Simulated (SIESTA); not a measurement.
The system is ZrS.

```
CELL_PARAMETERS angstrom
0.00000 2.62500 2.62500
2.62500 0.00000 2.62500
2.62500 2.62500 0.00000
ATOMIC_POSITIONS crystal
Zr 0.00000 0.00000 0.00000
S 0.50000 0.50000 0.50000
```

```yaml
Program: SIESTA 5.4.2
Task: single point
Functional: PBE
Potentials_or_basis: PseudoDojo 0.4 standard (PBE files)
Basis: DZP (energy shift 0.003 Ry; two zetas on semicore shells)
Grid_cutoff: 800 Ry
Energy_shift: 0.003 Ry
k_mesh: 9 × 9 × 9
Occupations: fermi-dirac, width 0.05 eV
Spin: no spin polarisation
```

On this cell: pressure 0.4 GPa; largest force zero by symmetry; band gap on the k mesh none (metal or under the smearing width).

The same run follows on a disturbed copy (atoms moved at random, drawn with an rms of 0.05 Å):

```
Zr S
1.0
     0.00000    2.62500    2.62500
     2.62500    0.00000    2.62500
     2.62500    2.62500    0.00000
Zr S
1 1
Direct
  0.00583 0.01484 0.98519
  0.50220 0.49260 0.49429
```

Task: What changes?

Result: The energy (extrapolated to zero smearing) moves by +7.1 meV/atom; pressure 0.8 GPa; largest force 0.384 eV/Å; band gap on the k mesh none (metal or under the smearing width).

Forces on the atoms (eV/Å):
```
Zr  -0.163  0.066 -0.341
S    0.164 -0.067  0.339
```

Stress tensor (GPa, compression positive):
```
 0.59  0.03 -0.15
 0.03  0.37  0.06
-0.15  0.06  1.47
```

Caveats: the basis of atomic orbitals isn't converged, which shifts pressures, moduli and gaps.

Timing: of two timed runs behind this (PBE single point; inputs of 2 atoms), the shorter took 52 s of wall time and the longer 55 s, on one thread of Arm Neoverse V1. Launch command of the longer: `siesta ZrS.fdf > ZrS.out 2>&1`. The hosts were shared with other jobs, which can slow a run.
